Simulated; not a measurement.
Runs of the program on HgTe. The structure is trigonal, space group P3_121 (No. 152). Conventional cell: a = 4.655 Å, b = 4.655 Å, c = 10.423 Å, α = 90.00°, β = 90.00°, γ = 120.00°. Hg (site symmetry 2) is surrounded by 2 Te at 2.72 Å. Te (site symmetry 2) is surrounded by 2 Hg at 2.72 Å. Measurements of this composition are mostly on another form, of space group No. 216.

| task | level | cell | cutoff (eV) | points for each segment of the path | gap on the mesh (eV) | pressure (GPa) | relaxed volume (Å³/atom) | largest force (eV/Å) |
| --- | --- | --- | --- | --- | --- | --- | --- | --- |
| band structure | PBEsol | as given | 420 | 14 | 0.63 | -1.7 | - | 0.03 |
| relaxation of cell and atoms | LDA | relaxed | 420 | - | (a) | 0.0 | (b) | - |
| band structure | r2SCAN | as given | 500 | 14 | 0.90 | -0.2 | - | 0.03 |
| relaxation of cell and atoms | PBEsol | relaxed | 420 | - | 0.39 | 0.0 | 29.82 | - |
| relaxation of cell and atoms | r2SCAN | relaxed | 500 | - | (c) | 0.0 | 32.74 | - |

Alike in all rows: potentials or basis built-in PAW; no spin polarisation; k mesh 7 × 7 × 3; smearing fermi-dirac 0.05 eV.

Problem. Estimate the missing entries.

Solution. (a) 0.42; (b) 28.58; (c) 0.98.

Caveats: spin-orbit coupling is left out, which moves the levels of the heavy elements; the PAW data sets come from PBE, with cores solved anew for the run's functional, which leaves a small shift of forces and pressure; odd divisions of the mesh miss points on the zone boundary, where band edges often lie, so the gap on the mesh can be too wide (some runs); the plane-wave basis is chosen anew once the cell has moved, so the energies of steps on either side of that aren't comparable (some runs).

A k mesh can miss the band edges, and the runs leave out spin-orbit coupling on Hg, Te.

Runs at the PBE level aren't shown here.

Wall times with 6 atoms in the input: PBEsol band structure, 64 s; LDA cell relaxation, 97 s; PBEsol cell relaxation, 98 s; r2SCAN band structure, 3 min; r2SCAN cell relaxation, 3.2 min. They ran on one thread of Intel Xeon at 2.3 GHz. Launch command: `dft run input.yaml --threads 1 --pin off --max-ram 3584MiB --backend cpu --events-out ev --progress --plain --runs-dir out`. This isn't a like-for-like benchmark. The hosts were shared, so the times are rough. The program was a development build.
